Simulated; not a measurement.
Crystal: Te3As2 (Kalgoorlieite).

```
Te As
1.0
     7.17865   -2.00995    0.00000
     7.17865    2.00995    0.00000
    -0.88117    0.00000    9.85970
Te As
6 4
Direct
  0.62560 0.62560 0.96450
  0.37440 0.37440 0.03550
  0.22230 0.22230 0.66100
  0.77770 0.77770 0.33900
  0.97110 0.97110 0.71320
  0.02890 0.02890 0.28680
  0.38670 0.38670 0.55940
  0.61330 0.61330 0.44060
  0.79740 0.79740 0.85920
  0.20260 0.20260 0.14080
```

Base run:

| Quantity | Value |
| --- | --- |
| Program | unnamed code |
| Functional | LDA |
| Potentials or basis | built-in PAW |
| Cutoff | 420 eV (not typed: the program's choice for these potentials) |
| k mesh | 7 × 7 × 3 |
| Occupations | fermi-dirac, width 0.05 eV |
| Spin | no spin polarisation |

Its results: band gap on the k mesh 0.43 eV, indirect (least direct gap 0.44 eV); pressure -1.9 GPa; largest force 0.150 eV/Å.

The run is repeated on the same cell with these changes: functional from LDA to PBEsol. What comes out?

Band gap on the k mesh 0.43 eV, indirect (least direct gap 0.44 eV); pressure -0.8 GPa; largest force 0.158 eV/Å.

PBEsol binds less tightly than LDA, so the same cell stands under more pressure.

Caveats: spin-orbit coupling is left out, which moves the levels of the heavy elements; the PAW data sets come from PBE, with cores solved anew for the run's functional, which leaves a small shift of forces and pressure.

Wall time of the runs with 10 atoms in the input: PBEsol band structure, 50 s; LDA band structure, 79 s. They ran on 4 threads of Arm Neoverse V1. Launch command: `dft run input.yaml --threads 4 --pin off --max-ram 11264MiB --backend cpu --events-out ev --progress --plain --runs-dir out`. This isn't a like-for-like benchmark. The hosts were shared with other jobs. The program was a development build.
